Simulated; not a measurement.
**Polymorphs of Zr₅Sn₃**

All numbers below come from an electronic-structure code, DFT PBE, scalar-relativistic, plane waves, PAW. All cells share a 420 eV cutoff and Γ-centred k meshes spaced at most 0.3 Å⁻¹ (0.19 for metals, 2π included).

Temperature and zero-point effects are left out. The comparison covers the computed candidates alone. For metals, differences of a few meV/atom aren't resolved. No run is spin-polarised.

| # | started from | space group | atoms | V (Å³/atom) | ΔE (meV/atom) | gap on mesh (eV) |
| --- | --- | --- | --- | --- | --- | --- |
| 1 | database cell | P6_3/mcm (No. 193) | 16 | 22.9 | 0 | 0.00 |
| 2 | a random cell | R32 (No. 155) | 8 | 25.1 | 908 | 0.00 |

The lowest structure: Space group P6_3/mcm (No. 193), hexagonal, a = 8.535 Å, c = 5.810 Å. Around Zr on Wyckoff site d (4 atoms of the primitive cell) lie 2 Zr at 2.91 Å, 6 Sn at 3.01 Å and 6 Zr at 3.58 Å; around Zr on Wyckoff site g (6 atoms of the primitive cell) lie 5 Sn at 2.93–3.15 Å and 10 Zr at 3.58–3.66 Å; Sn has 9 Zr at 2.93–3.15 Å and 2 Sn at 3.44 Å. Its energy against the elements is -0.56 eV/atom. The zero of energy is the lowest elemental structures computed at the same level; no fitted shifts are applied.

```cif
data_structure
_symmetry_space_group_name_H-M 'P6_3/mcm'
_symmetry_Int_Tables_number 193
_cell_length_a 8.5349
_cell_length_b 8.5349
_cell_length_c 5.8105
_cell_angle_alpha 90.000
_cell_angle_beta 90.000
_cell_angle_gamma 120.000
_cell_volume 366.56
loop_
_atom_site_label
_atom_site_type_symbol
_atom_site_symmetry_multiplicity
_atom_site_Wyckoff_symbol
_atom_site_fract_x
_atom_site_fract_y
_atom_site_fract_z
_atom_site_occupancy
Zr1 Zr 4 d 0.33333 0.66667 0.00000 1
Zr2 Zr 6 g 0.24756 0.00000 0.25000 1
Sn1 Sn 6 g 0.60836 0.00000 0.25000 1
```

The second: Space group R32 (No. 155), trigonal, a = 5.973 Å, c = 19.462 Å. Zr on Wyckoff site c (2 atoms of the primitive cell) has 1 Zr at 2.57 Å, 3 Zr at 2.87 Å and 6 Sn at 3.24–3.27 Å; around Zr on Wyckoff site d (3 atoms of the primitive cell) lie 2 Zr at 2.87 Å, 2 Zr at 3.11 Å, 2 Sn at 3.37 Å and 4 Zr at 3.63 Å; Sn is coordinated by 4 Sn at 2.99 Å and 6 Zr at 3.24–3.37 Å.

Time and hardware: 6 of the runs behind this (inputs of 2 to 16 atoms) needed 6.6 s to 11 min of wall time each (median 40 s), on 1 to 4 threads of Arm Neoverse V1 (where recorded). Some hosts were shared, so the times are rough. The program was a development build.
